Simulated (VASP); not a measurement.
Crystal: MgPd.

```
CELL_PARAMETERS angstrom
3.20158 0.00000 0.00000
0.00000 3.20158 0.00000
0.00000 0.00000 3.20158
ATOMIC_POSITIONS crystal
Pd 0.50000 0.50000 0.50000
Mg 0.00000 0.00000 0.00000
```

The cell isn't the ideal one: volume scaled by 1.04.

- Program: VASP 6.6.1
- Task: relaxation of cell and atoms
- Functional: optB86b-vdW
- Potentials or basis: VASP PAW PBE potentials, release 64 (Pd, Mg)
- Cutoff: 600 eV
- k mesh: 8 × 8 × 8
- Occupations: gaussian, width 0.05 eV
- Spin: no spin polarisation

At the start: pressure -3.7 GPa; volume 16.41 Å³/atom.

Where does the relaxation end?

Over 3 steps the energy falls by 7.7 meV/atom and the volume is 15.77 Å³/atom (-3.9 %); space group Pm-3m (No. 221, to 0.05 Å).

The path:
```csv
step,energy change (eV),largest force (eV/Å),pressure (GPa),volume (Å³)
1,0.0000,0.0000,-3.70,32.82
2,-0.0130,0.0000,1.62,31.05
3,-0.0155,0.0000,0.03,31.53
```

Final structure:
```yaml
crystal:
  lattice:
    - [3.15923, 0.00000, 0.00000]
    - [0.00000, 3.15923, 0.00000]
    - [0.00000, 0.00000, 3.15923]
  atoms:
    - { symbol: Pd, position: [0.50000, 0.50000, 0.50000] }
    - { symbol: Mg, position: [0.00000, 0.00000, 0.00000] }
```

Caveat: the PAW data sets were made with another functional, which shifts forces and pressure a little.

Run time: the optB86b-vdW cell relaxation behind this (2 atoms in its input) took 55 s of wall time on one MPI rank of AMD EPYC 9R45 (Zen 5). The command was `mpirun -np 1 vasp_std > vasp.out`. The host was shared with other jobs, which can slow a run.
